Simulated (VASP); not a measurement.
# GaAgS2 (Cc) in VASP: single point with RPBE

Aim: the single point of GaAgS2 with RPBE.

All numbers are computed with VASP 6.6.1; they aren't measurements. Logs are shortened: lines on timing, memory, paths and dates and some standing lists are left out, and cuts for length are marked.

### Step 1. The structure

Symmetry: Cc, No. 9, monoclinic system. The conventional cell has a = 8.133 Å, b = 8.134 Å, c = 6.595 Å, α = 90.00°, β = 127.99°, γ = 90.00°. Ag (site symmetry 1) has 4 S at 2.55 to 2.56 Å as nearest neighbours. Ga (site symmetry 1) is surrounded by 4 S at 2.29 Å. Around S (site symmetry 1) lie 2 Ga at 2.29 Å and 2 Ag at 2.55 to 2.56 Å. S (site symmetry 1) is surrounded by 2 Ga at 2.29 Å and 2 Ag at 2.55 Å.

The cell comes from a database or a generator and needn't be the stable form of this composition.

### Step 2. Single point, RPBE

run.py

```python
from ase.calculators.vasp import Vasp
from ase.dft.bandgap import bandgap
from ase.spacegroup import crystal

atoms = crystal(
    ['Ag', 'Ga', 'S', 'S'],
    basis=[[0.504791295, 0.377042735, 0.49396131], [0.50599449, 0.8752712, 0.49373335], [0.150722755, 0.145297275, 0.74514481], [0.61049146, 0.89342829, 0.24216154]],
    spacegroup=9,
    setting=1,
    cellpar=[8.13289314, 8.13421125, 6.59458319, 90.0, 127.99112521, 90.0],
    primitive_cell=True,
)
calc = Vasp(
    directory='calc',
    xc='rpbe',
    pp='PBE',
    setups='recommended',
    prec='Accurate',
    encut=520,
    ediff=1e-06,
    ismear=0,
    sigma=0.05,
    lreal=False,
    lasph=True,
    nelm=60,
    algo='Fast',
    isif=2,
    lwave=False,
    lcharg=True,
    lelf=True,
    lvhar=True,
    kpts=[5, 5, 5],
    gamma=True,
)
atoms.calc = calc

print('energy (eV):', atoms.get_potential_energy())
print('free energy (eV):', atoms.get_potential_energy(force_consistent=True))
print('forces (eV/A):')
print(atoms.get_forces())
print('stress (eV/A^3, Voigt):', atoms.get_stress())
print('Fermi level (eV):', calc.get_fermi_level())
gap, top, bottom = bandgap(calc)
print('band gap (eV):', gap, 'from (spin, k, band)', top, 'to', bottom)
```

Potentials or basis: VASP PAW PBE potentials, release 64 (Ag, Ga_d, S).

Command:

```console
$ python run.py
```

The log of the run:

```text
energy (eV): -28.86617969
free energy (eV): -28.86617969
forces (eV/A):
[[ 1.6560000e-03 -3.3007500e-03 -2.9418800e-03]
 [ 9.6890000e-05  2.0634700e-03 -1.8756700e-03]
 [-9.9982130e-02  1.0285061e-01 -7.4910000e-05]
 [ 9.8229240e-02 -9.1170940e-02  4.8924500e-03]
 [ 1.6560000e-03  3.3007500e-03 -2.9418800e-03]
 [ 9.6890000e-05 -2.0634700e-03 -1.8756700e-03]
 [-9.9982130e-02 -1.0285061e-01 -7.4910000e-05]
 [ 9.8229240e-02  9.1170940e-02  4.8924500e-03]]
stress (eV/A^3, Voigt): [-2.77257535e-02 -2.77983376e-02 -2.73496679e-02 -0.00000000e+00
 -7.56495747e-05 -0.00000000e+00]
Fermi level (eV): 4.3231363
band gap (eV): 1.2342000000000004 from (spin, k, band) (0, np.int64(0), np.int64(35)) to (0, np.int64(0), np.int64(36))
```

OUTCAR:

```text
ENCUT = 520.000000
   EDIFF = 1.00e-06
   GGA = RP
   PREC = Accurate
   ISIF = 2
   ISMEAR = 0
   NELM = 60
   LASPH = .TRUE.
   LREAL = .FALSE.

 ion  position               nearest neighbor table
   1  0.882  0.128  0.994-   5 2.55   8 2.55   6 2.55   7 2.56
   2  0.128  0.882  0.494-   7 2.55   6 2.55   8 2.55   5 2.56
   3  0.631  0.381  0.494-   7 2.29   8 2.29   6 2.29   5 2.29
   4  0.381  0.631  0.994-   5 2.29   6 2.29   8 2.29   7 2.29
   5  0.296  0.005  0.245-   4 2.29   3 2.29   1 2.55   2 2.56
   6  0.717  0.504  0.242-   4 2.29   3 2.29   2 2.55   1 2.55
   7  0.005  0.296  0.745-   3 2.29   4 2.29   2 2.55   1 2.56
   8  0.504  0.717  0.742-   3 2.29   4 2.29   1 2.55   2 2.55

  LATTYP: Found a base centered monoclinic cell.
 ALAT       =     8.1328931400
 B/A-ratio  =     1.0001620715
 C/A-ratio  =     0.8108532937
 COS(beta)  =    -0.6155394096

  Lattice vectors:

 A1 = (   4.0664465700,  -4.0671056250,   0.0000000000)
 A2 = (   4.0664465700,   4.0671056250,   0.0000000000)
 A3 = (  -4.0592258431,   0.0000000000,   5.1972312826)

Analysis of symmetry for initial positions (statically):
=====================================================================
 Subroutine PRICEL returns:
 Original cell was already a primitive cell.

 Routine SETGRP: Setting up the symmetry group for a
 base centered monoclinic supercell.

 Subroutine GETGRP returns: Found  2 space group operations
 (whereof  1 operations were pure point group operations)
 out of a pool of  4 trial point group operations.

The static configuration has the point symmetry C_1 .
 The point group associated with its full space group is C_1h.

Analysis of symmetry for dynamics (positions and initial velocities):
=====================================================================
 Subroutine PRICEL returns:
 Original cell was already a primitive cell.

 Routine SETGRP: Setting up the symmetry group for a
 base centered monoclinic supercell.

 Subroutine GETGRP returns: Found  2 space group operations
 (whereof  1 operations were pure point group operations)
 out of a pool of  4 trial point group operations.

The dynamic configuration has the point symmetry C_1 .
 The point group associated with its full space group is C_1h.

 Subroutine INISYM returns: Found  2 space group operations
 (whereof  1 operations are pure point group operations),
 and found     1 'primitive' translations

----------------------------------------------------------------------------------------

                                     Primitive cell

  volume of cell :     171.9106

  direct lattice vectors                    reciprocal lattice vectors
     4.066446570 -4.067105625  0.000000000     0.122957474 -0.122937550  0.096034240
     4.066446570  4.067105625  0.000000000     0.122957474  0.122937550  0.096034240
    -4.059225843  0.000000000  5.197231283     0.000000000  0.000000000  0.192410140

  length of vectors
     5.751289931  5.751289931  6.594583190     0.198632215  0.198632215  0.192410140

  position of ions in fractional coordinates (direct lattice)
     0.881834030  0.127748560  0.993961310
     0.127748560  0.881834030  0.493961310
     0.630723290  0.381265690  0.493733350
[... 45 lines left out ...]
  0.000000  0.000000  0.000000      1.000000
  0.200000  0.000000  0.000000      4.000000
  0.400000  0.000000  0.000000      4.000000
  0.200000  0.200000  0.000000      2.000000
  0.400000  0.200000  0.000000      4.000000
 -0.400000  0.200000 -0.000000      4.000000
[... 16 lines left out ...]
 -0.200000 -0.400000  0.200000      4.000000
 -0.200000 -0.200000  0.200000      2.000000
 [... further k-points ...]
   k-points           NKPTS =     39   k-points in BZ     NKDIM =     39   number of bands    NBANDS=     43
   number of dos      NEDOS =    301   number of ions     NIONS =      8
   total plane-waves  NPLWV = 115200
   dimension x,y,z NGX =    48 NGY =   48 NGZ =   50
   dimension x,y,z NGXF=    96 NGYF=   96 NGZF=  100
   ions per type =               2   2   4
   NGX,Y,Z   is equivalent  to a cutoff of  13.87, 13.87, 12.60 a.u.
   NGXF,Y,Z  is equivalent  to a cutoff of  27.75, 27.75, 25.21 a.u.
 SYSTEM =  unknown system
   PREC   = accura    normal or accurate (medium, high low for compatibility)
   ISTART =      0    job   : 0-new  1-cont  2-samecut
   ICHARG =      2    charge: 1-file 2-atom 10-const
   ISPIN  =      1    spin polarized calculation?
   LNONCOLLINEAR =      F non collinear calculations
   LSORBIT =      F    spin-orbit coupling
   LASPH  =      T    aspherical Exc in radial PAW
   ENCUT  =  520.0 eV  38.22 Ry    6.18 a.u.  10.69 10.69 12.26*2*pi/ulx,y,z
   NELM   =     60;   NELMIN=  2; NELMDL= -5     # of ELM steps
   EDIFF  = 0.1E-05   stopping-criterion for ELM
   LREAL  =      F    real-space projection
   EDIFFG = 0.1E-04   stopping-criterion for IOM
   NSW    =      0    number of steps for IOM
   IBRION =     -1    ionic relax: 0-MD 1-quasi-New 2-CG
   NFREE  =      0    steps in history (QN), initial steepest desc. (CG)
   ISIF   =      2    stress and relaxation
   ISYM   =      2    0-nonsym 1-usesym 2-fastsym
   POTIM  = 0.5000    time-step for ionic-motion
   TEBEG  =    0.0;   TEEND  =   0.0 temperature during run
   PSTRESS=    0.0 pullay stress
   NELECT =      72.0000    total number of electrons
   NUPDOWN=      -1.0000    fix difference up-down
   EMIN   =  10.00;   EMAX   =-10.00  energy-range for DOS
   EFERMI =   0.00;   METHOD = LEGACY
   ISMEAR =     0;   SIGMA  =   0.05  broadening in eV -4-tet -1-fermi 0-gaus
   EFERMI_NEDOS =   21; number of points for ismear=-14 and -15
   IALGO  =     68    algorithm
   IMIX   =      4    mixing-type and parameters
     AMIX     =   0.40;   BMIX     =  1.00
     AMIX_MAG =   1.60;   BMIX_MAG =  1.00
  volume/ion in A,a.u.               =      21.49       145.01
  Fermi-wavevector in a.u.,A,eV,Ry     =   1.224855  2.314641 20.412422  1.500271
  Thomas-Fermi vector in A             =   2.359915
   LORBIT       =      0    0 simple, 1 ext, 2 COOP (PROOUT), +10 PAW based schemes
   GGA     = RP    functional components
   LHFCALC =     F    Hartree Fock is set to
   AEXX    =    0.0000 exact exchange contribution
   IVDW    =     0    specifies the selected vdW correction
   LEPSILON=     F    determine dielectric tensor
   LRPA    =     F    only Hartree local field effects (RPA)
 non-spin polarized calculation
 RMM-DIIS sequential band-by-band and
 Gauss-broadening in eV      SIGMA  =   0.05
  energy-cutoff  :      520.00
  volume of cell :      171.91
 maximum number of plane-waves:      4648
 NGX is ok and might be reduce to    48
   NGX = 21   NGY = 21   NGZ = 25

 number of electron      72.0000014 magnetization

 Free energy of the ion-electron system (eV)
  ---------------------------------------------------
  ext. energy  EPLUGINS =         0.00000000
  ---------------------------------------------------
  free energy    TOTEN  =       -28.86617969 eV

  energy without entropy =      -28.86617969  energy(sigma->0) =      -28.86617969

 E-fermi :   4.3231     XC(G=0):  -9.4370

 val. band max:        4.1064077879   @ k =   0.0000   0.0000   0.0000
 cond. band min:       5.3406021579   @ k =   0.0000   0.0000   0.0000
 fundamental gap:      1.2341943700
 Fermi energy:         4.3231363029

 k-point     1 :       0.0000    0.0000    0.0000
  band No.  band energies     occupation
      1     -10.8459      2.00000
      2     -10.8435      2.00000
      3     -10.8435      2.00000
      4     -10.6504      2.00000
      5     -10.6324      2.00000
      6     -10.6324      2.00000
[... 1093 lines left out ...]
     42       9.4147      0.00000
     43       9.8832      0.00000

 [... further k-points ...]
[... 5 lines left out ...]
  --------------------------------------------------------------------------------------
  -------------------------------------------------------------------------------------
  Total        4.7663478      4.7788257      4.7016947      0.0000000      0.0000000      0.0130050
  in kB       44.4215541     44.5378466     43.8189984      0.0000000      0.0000000      0.1212040
  external PRESSURE =      44.2594664 kB  Pullay stress =       0.0000000 kB

 VOLUME and BASIS-vectors are now :
 -----------------------------------------------------------------------------
  energy-cutoff  :      520.00
  volume of cell :      171.91
      direct lattice vectors                 reciprocal lattice vectors
     4.066446570 -4.067105625  0.000000000     0.122957474 -0.122937550  0.096034240
     4.066446570  4.067105625  0.000000000     0.122957474  0.122937550  0.096034240
    -4.059225843  0.000000000  5.197231283     0.000000000  0.000000000  0.192410140

 POSITION                                       TOTAL-FORCE (eV/Angst)
 -----------------------------------------------------------------------------------
      0.07070     -3.06695      5.16585         0.001656     -0.003301     -0.002942
      2.10031      3.06695      2.56723         0.001656      0.003301     -0.002942
      2.11102     -1.01457      2.56605         0.000097      0.002063     -0.001876
      0.08141      1.01457      5.16466         0.000097     -0.002063     -0.001876
      0.23071     -1.18188      1.27407        -0.099982      0.102851     -0.000075
      3.98207     -0.86688      1.25857         0.098229     -0.091171      0.004892
     -1.79890      1.18188      3.87269        -0.099982     -0.102851     -0.000075
      1.95246      0.86688      3.85719         0.098229      0.091171      0.004892
 -----------------------------------------------------------------------------------
    total drift:                               -0.000406     -0.000000      0.000410

  FREE ENERGIE OF THE ION-ELECTRON SYSTEM (eV)
  ---------------------------------------------------
  free  energy   TOTEN  =       -28.8661796860 eV

  energy  without entropy=      -28.8661796860  energy(sigma->0) =      -28.86617969
```

INCAR:

```text
ENCUT = 520.000000
SIGMA = 0.050000
EDIFF = 1.00e-06
ALGO = Fast
GGA = RP
PREC = Accurate
ISIF = 2
ISMEAR = 0
NELM = 60
LASPH = .TRUE.
LCHARG = .TRUE.
LELF = .TRUE.
LVHAR = .TRUE.
LWAVE = .FALSE.
LREAL = .FALSE.
```

It took 12 min on 1 thread of Intel Xeon Platinum 8488C (Sapphire Rapids), shared host; peak memory 0.48 GiB.

Results:

| Quantity | Value |
| --- | --- |
| Free energy | -28.8662 eV |
| Pressure | 4.4 GPa |
| Largest force | 0.143 eV/Å |
| Band gap on the k mesh | 1.23 eV, direct |

Forces on the atoms (eV/Å):
```
Ag   0.002 -0.003 -0.003
Ga   0.000  0.002 -0.002
S   -0.100  0.103  0.000
S    0.098 -0.091  0.005
Ag   0.002  0.003 -0.003
Ga   0.000 -0.002 -0.002
S   -0.100 -0.103  0.000
S    0.098  0.091  0.005
```

Caveat: the PAW data sets were made with another functional, which shifts forces and pressure a little. A hybrid or GW would open this gap; RPBE tends to underestimate it.

### Step 3. The reference run

An earlier run on the cell as given: functional PBE; potentials or basis VASP PAW PBE potentials, release 64 (Ag, Ga_d, S); cutoff 520 eV; k mesh 5 × 5 × 5; occupations fermi-dirac, width 0.05 eV; no spin polarisation.

- Pressure: 2.0 GPa
- Largest force: 0.204 eV/Å
- Band gap on the k mesh: 1.09 eV, direct
